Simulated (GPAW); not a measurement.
Ti3Al:

```
CELL_PARAMETERS angstrom
2.92754 0.00000 0.00000
-1.46377 2.53533 0.00000
0.00000 0.00000 9.22636
ATOMIC_POSITIONS crystal
Ti 0.33333 0.66667 0.24941
Ti 0.33333 0.66667 0.75059
Ti 0.66667 0.33333 0.00000
Al 0.66667 0.33333 0.50000
```

The cell comes from a database or a generator and needn't be the stable form of this composition.

```yaml
Program: GPAW 26.7.0
Task: relaxation of cell and atoms
Functional: PBEsol
Potentials_or_basis: PAW data sets generated in the run's folder for this functional
Cutoff: 600 eV
Basis: pw
k_mesh: 7 × 7 × 2
Occupations: fermi-dirac, width 0.05 eV
Spin: no spin polarisation
```

At the start: pressure -3.7 GPa; volume 17.12 Å³/atom.

Task: How do energy, volume and symmetry change on relaxing?

Result: Over 4 steps the energy falls by 4.2 meV/atom and the volume is 16.57 Å³/atom (-3.2 %); space group P-6m2 (No. 187, to 0.05 Å).

The path:
| step | energy change (eV) | largest force (eV/Å) | pressure (GPa) | volume (Å³) |
| --- | --- | --- | --- | --- |
| 1 | 0.0000 | 0.0500 | -3.66 | 68.48 |
| 2 | -0.0050 | 0.0423 | -3.21 | 68.19 |
| 3 | -0.0165 | 0.0140 | 0.09 | 66.24 |
| 4 | -0.0167 | 0.0109 | -0.01 | 66.30 |

Final structure:
```
CELL_PARAMETERS angstrom
2.89718 0.00000 0.00000
-1.44859 2.50903 0.00000
0.00000 0.00000 9.12077
ATOMIC_POSITIONS crystal
Ti 0.33333 0.66667 0.24884
Ti 0.33333 0.66667 0.75116
Ti 0.66667 0.33333 0.00000
Al 0.66667 0.33333 0.50000
```

Caveat: the real-space grid changes only in steps as the cell moves.

Cost: the PBEsol cell relaxation behind this (4 atoms in its input) needed 96 s on one thread of Intel Xeon Platinum 8488C (Sapphire Rapids). The host was shared with other jobs, which can slow a run.
